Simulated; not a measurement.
# SrPb3: what changed settings do, part 2 of 2

Aim: change settings of a sound input for SrPb3 at random, sound and unsound, see how each run ends, and step back from each failure until it runs.

DFT PBE, scalar-relativistic, plane waves, PAW for the reference; the trials change it, as their inputs show. Earlier steps stand in the parts before.

These settings were drawn at random to show what each does; none of the numbers is a converged property of the crystal.

The input of step 2, to which the differences refer:

```yaml
crystal:
  lattice:
    - [5.0048222633, 0.0, 0.0]
    - [0.0, 5.0048222633, 0.0]
    - [0.0, 0.0, 5.0048222633]
  atoms:
    - { symbol: Sr, position: [0.0, 0.0, 0.0] }
    - { symbol: Pb, position: [0.0, 0.5, 0.5] }
    - { symbol: Pb, position: [0.5, 0.0, 0.5] }
    - { symbol: Pb, position: [0.5, 0.5, 0.0] }
basis:
  ecutwfc: 420
kpoints:
  mp_grid: { grid: [4, 4, 4] }
hamiltonian:
  xc: pbe
scf:
  occupations: { method: gaussian, width: 0.1 }
output:
  forces: true
  stress: true
  eigenvalues: true
```

## 8. Trial 4

Edit input.yaml of step 2 so:

```diff
@@ -2,5 +2,5 @@
   lattice:
-    - [5.0048222633, 0.0, 0.0]
-    - [0.0, 5.0048222633, 0.0]
-    - [0.0, 0.0, 5.0048222633]
+    - [5.3912813507, 0.0, 0.0]
+    - [0.0, 5.3912813507, 0.0]
+    - [0.0, 0.0, 5.3912813507]
   atoms:
@@ -17,3 +17,4 @@
 scf:
-  occupations: { method: gaussian, width: 0.1 }
+  occupations: { method: gaussian }
+  max_iter: 100
 output:
```

On the command line:

```
dft run input.yaml --threads 1 --pin off --max-ram 1331MiB --backend cpu --events-out ev --progress --plain --runs-dir out
```

The program printed, shortened:

```text
Warning: RAYON_NUM_THREADS=1 ignored (pool sized by the plan → 1); use --threads N
[...]
Pseudopotentials: kind: paw
Pseudopotential: Sr, paw, valence charge 10, recommended cutoff 420 eV (normal), Sr.paw
Pseudopotential: Pb, paw, valence charge 14, recommended cutoff 420 eV (normal), Pb.paw
Functional definition: PBE
[...]
Crystal: 4 atoms, lattice volume = 156.703 Å³
Basis set: ecut = 420 eV, 3071 PW (Γ), exchange–correlation on 80×80×80 points (8 copies of the dense FFT grid, shifted against one another)
Bands: 32, of which v1, the nominal top of the filled ones, is band 26 counted from 1 (25 counted from 0)
Symmetry: 48 space group operations
Space group: Pm-3m (ITA 221), of the structure as read, at distance tolerance 5.4e-5 Å
k-points: 10 of 64
[...]
SCF iter   1: F=—  HF=-39264.390329 eV  |F-HF|=—  |Δ(HF+E_count)|=         —  Δρ=1.00e-3  dr2=1.87e-3  ethr=1.77e-3  ⟨swp⟩=9.9  Hψ=1873  notcnv=0
[...]
SCF iter   6: F=-39264.391555 eV  HF=-39264.391555 eV  |F-HF|=9.09e-10  |Δ(HF+E_count)|=   7.42e-8  Δρ=1.18e-6  dr2=3.27e-9  ethr=1.92e-10  ⟨swp⟩=9.2  Hψ=1588  notcnv=0
[...]
SCF converged after 6 iterations
Free energy (F): -39264.391555 eV
[...]
E sigma→0 (E₀):  -39264.385683 eV
Entropy (-TS):   -0.011744 eV (-2.936 meV/atom)
Fermi energy:    7.531413 eV
[...]
--- Forces (eV/Å), atoms counted from 1 ---
  atom   1  Sr    -0.00000000     0.00000000     0.00000000
  atom   2  Pb     0.00000000    -0.00000000     0.00000000
  atom   3  Pb     0.00000000    -0.00000000     0.00000000
  atom   4  Pb     0.00000000    -0.00000000     0.00000000
[...]
--- Stress (GPa, compression-positive) ---
       -4.152520      -0.000000       0.000000
        0.000000      -4.152520       0.000000
        0.000000      -0.000000      -4.152520
  P = ⅓ Tr σ = -4.1525 GPa (-41.525 kbar)
--- Band table (eV; the first three rows and the last of 10) ---
[...]
```

Run time: 5.6 s. Hardware: 1 thread of an x86-64 CPU, shared host; peak memory 0.4 GiB.

The run converges in 6 SCF iterations on 10 irreducible k-points: energy 87.9 meV per atom above the reference, pressure -4.15 GPa, no gap on the mesh.

## 9. Trial 5

File input.yaml:

```yaml
crystal:
  lattice:
    - [5.0048222633, 0.0, 0.0]
    - [0.0, 5.0048222633, 0.0]
    - [0.0, 0.0, 5.0048222633]
  atoms:
    - { symbol: Sr, position: [0.0, 0.0, 0.0] }
    - { symbol: Pb, position: [0.0, 0.5, 0.5] }
    - { symbol: Pb, position: [0.5, 0.0, 0.5] }
    - { symbol: Pb, position: [0.5, 0.5, 0.0] }
total_charge: -1
basis:
  ecutwfc: "14 Ha"
  ecutrho_ratio: 6
kpoints:
  mp_grid: { grid: [2, 2, 2] }
hamiltonian:
  xc: pbe
scf:
  occupations: { method: fermi_dirac, width: "0.005 Ry" }
output:
  forces: true
  stress: true
  eigenvalues: false
accuracy: medium
```

On the command line:

```
dft run input.yaml --threads 1 --pin off --max-ram 1331MiB --backend cpu --events-out ev --progress --plain --runs-dir out
```

The program printed, shortened:

```text
Warning: basis.ecutwfc = 380.959407443832 eV is below the records' recommended 420 eV, and the density's cutoff is lower with it unless basis.ecutrho_ratio is high enough to keep the records' density cutoff: compare with a run at a higher cutoff
settings of this run that can trade accuracy for cost: output.eigenvalues: false. Do not mix this run's numbers with those of runs without the same settings; the input reference describes each key
Warning: RAYON_NUM_THREADS=1 ignored (pool sized by the plan → 1); use --threads N
[...]
Pseudopotentials: kind: paw
Pseudopotential: Sr, paw, valence charge 10, recommended cutoff 420 eV (normal), Sr.paw
Pseudopotential: Pb, paw, valence charge 14, recommended cutoff 420 eV (normal), Pb.paw
Functional definition: PBE
[...]
Crystal: 4 atoms, lattice volume = 125.362 Å³
Basis set: ecut = 380.959407443832 eV, 2103 PW (Γ), exchange–correlation on 80×80×80 points (8 copies of the dense FFT grid, shifted against one another)
[...]
k-points: 4 of 8
[...]
SCF iter   1: F=—  HF=-39254.106467 eV  |F-HF|=—  |Δ(HF+E_count)|=         —  Δρ=3.73e-2  dr2=2.04e0  ethr=1.77e-3  ⟨swp⟩=11.0  Hψ=765  notcnv=0
[...]
SCF iter   8: F=-39253.218726 eV  HF=-39253.218726 eV  |F-HF|=5.62e-9  |Δ(HF+E_count)|=   6.57e-8  Δρ=3.16e-6  dr2=1.04e-8  ethr=2.37e-10  ⟨swp⟩=5.0  Hψ=488  notcnv=0
[...]
SCF converged after 8 iterations
Free energy (F): -39253.218726 eV
[...]
E sigma→0 (E₀):  -39253.152521 eV
Entropy (-TS):   -0.132409 eV (-33.102 meV/atom)
Fermi energy:    10.429665 eV
[...]
--- Forces (eV/Å), atoms counted from 1 ---
  atom   1  Sr    -0.00000000     0.00000000     0.00000000
  atom   2  Pb    -0.00000000     0.00000000    -0.00000000
  atom   3  Pb     0.00000000     0.00000000    -0.00000000
  atom   4  Pb     0.00000000     0.00000000    -0.00000000
[...]
--- Stress (GPa, compression-positive) ---
       -0.538995       0.000000       0.000000
        0.000000      -0.538995       0.000000
        0.000000       0.000000      -0.538995
  P = ⅓ Tr σ = -0.5390 GPa (-5.390 kbar)
settings of this run that can trade accuracy for cost: output.eigenvalues: false. Do not mix this run's numbers with those of runs without the same settings; the input reference describes each key
```

Wall time 3.7 s (1 thread of an x86-64 CPU, shared host); peak memory 0.37 GiB.

The run converges in 8 SCF iterations on 4 irreducible k-points: pressure -0.54 GPa (with the neutralising background of the charged cell). It warns that the cutoff lies under the recommended one.

## 10. Trial 6

Edit input.yaml of step 2 so:

```diff
@@ -11,3 +11,3 @@
 basis:
-  ecutwfc: 420
+  ecutwfc: 0
 kpoints:
@@ -18,2 +18,5 @@
   occupations: { method: gaussian, width: 0.1 }
+  lower_state_search: "off"
+  n_extra_bands: 2
+  max_iter: 20
 output:
@@ -22 +25,5 @@
   eigenvalues: true
+relax:
+  adjacent_minimum: "off"
+  f_tol: 0.02
+  max_steps: 5
```

On the command line:

```
dft run input.yaml --threads 1 --pin off --max-ram 1331MiB --backend cpu --events-out ev --progress --plain --runs-dir out
```

The program printed:

```text
Error: invalid value for `basis.ecutwfc`: must be finite and > 0; got 0 eV
```

Wall time 0.19 s (1 thread, shared host); peak memory 0.08 GiB.

The program refuses the input.

The trial was not followed further.

## 11. Trial 7

Edit input.yaml of step 2 so:

```diff
@@ -13,3 +13,3 @@
 kpoints:
-  mp_grid: { grid: [4, 4, 4] }
+  mp_grid: { grid: [4, 4, 4], shift: [0, 0, 0.5] }
 hamiltonian:
```

On the command line:

```
dft run input.yaml --threads 1 --pin off --max-ram 1331MiB --backend cpu --events-out ev --progress --plain --runs-dir out
```

The program printed, shortened:

```text
Warning: crystal.symmetry: narrowed to the stabiliser of the k-point mesh — unitary ops 48 → 16; excluded 32 operations that carry a point of the 4×4×4 mesh (shift [0, 0, 0.5]) off the mesh (the run samples exactly the mesh kpoints.mp_grid names, as under crystal.symmetry.detect: false, [...]
Warning: RAYON_NUM_THREADS=1 ignored (pool sized by the plan → 1); use --threads N
[...]
Pseudopotentials: kind: paw
Pseudopotential: Sr, paw, valence charge 10, recommended cutoff 420 eV (normal), Sr.paw
Pseudopotential: Pb, paw, valence charge 14, recommended cutoff 420 eV (normal), Pb.paw
Functional definition: PBE
[...]
Crystal: 4 atoms, lattice volume = 125.362 Å³
Basis set: ecut = 420 eV, 2469 PW (Γ), exchange–correlation on 72×72×72 points (8 copies of the dense FFT grid, shifted against one another)
Bands: 32, of which v1, the nominal top of the filled ones, is band 26 counted from 1 (25 counted from 0)
Symmetry: 16 space group operations
k-points: 12 of 64
[...]
SCF iter   1: F=—  HF=-39264.851469 eV  |F-HF|=—  |Δ(HF+E_count)|=         —  Δρ=1.28e-3  dr2=4.73e-3  ethr=1.77e-3  ⟨swp⟩=10.6  Hψ=2288  notcnv=0
[...]
SCF iter   7: F=-39264.851762 eV  HF=-39264.851762 eV  |F-HF|=1.89e-8  |Δ(HF+E_count)|=   1.20e-7  Δρ=2.76e-6  dr2=3.11e-8  ethr=1.92e-10  ⟨swp⟩=10.6  Hψ=1958  notcnv=0
[...]
SCF converged after 7 iterations
Free energy (F): -39264.851762 eV
[...]
E sigma→0 (E₀):  -39264.844483 eV
Entropy (-TS):   -0.014559 eV (-3.640 meV/atom)
Fermi energy:    10.264812 eV
[...]
--- Forces (eV/Å), atoms counted from 1 ---
  atom   1  Sr    -0.00000000     0.00000000     0.00000000
  atom   2  Pb     0.00000000    -0.00000000     0.00000000
  atom   3  Pb     0.00000000     0.00000000     0.00000000
  atom   4  Pb     0.00000000     0.00000000     0.00000000
[...]
--- Stress (GPa, compression-positive) ---
        0.408942       0.000000       0.000000
        0.000000       0.408942       0.000000
        0.000000       0.000000       1.972730
  P = ⅓ Tr σ = 0.9302 GPa (9.302 kbar)
--- Band table (eV; the first three rows and the last of 12) ---
[...]
```

Wall time 4.8 s (1 thread of an x86-64 CPU, shared host); peak memory 0.38 GiB.

The run converges in 7 SCF iterations on 12 irreducible k-points: energy 26.8 meV per atom below the reference, pressure 0.93 GPa, no gap on the mesh. It warns that the mesh lowers the symmetry.

## 12. Results

The summary covers parts 1 to 2.

```
trial                                                                                                                             keys drawn  first outcome                                                 set back  last run, energy against the reference (per atom)  its CPU time
    1                                                                                                        the k-points, the spin settings      converged                                                     none                                            282 meV           7 s
    2                                                                                                         the band count, the functional      converged                                                     none                                                n/a         5.1 s
    3                     the SCF limits, the k-points, the outputs asked, the search for lower states, the task, the grid and accuracy keys        refused  the search for lower states, the grid and accuracy keys                                            602 meV         3.2 s
    4                                                                      the structure, the SCF limits, the occupations, the spin settings      converged                                                     none                                           87.9 meV         5.6 s
    5  the charge, the wavefunction cutoff, the k-points, the occupations, the outputs asked, the density cutoff, the grid and accuracy keys      converged                                                     none                                                n/a         3.7 s
    6                                         the band count, the wavefunction cutoff, the SCF limits, the search for lower states, the task        refused                                                     none                                                n/a        0.19 s
    7                                                                                                                           the k-points      converged                                                     none                                          -26.8 meV         4.7 s
```

Of the 7 drawn inputs in this table 5 converged at once. Energies (at zero smearing) are compared only where functional, U, dispersion, potentials, charge, fields and number of atoms are the reference's. These settings were drawn at random to show what each does; none of the numbers is a converged property of the crystal.
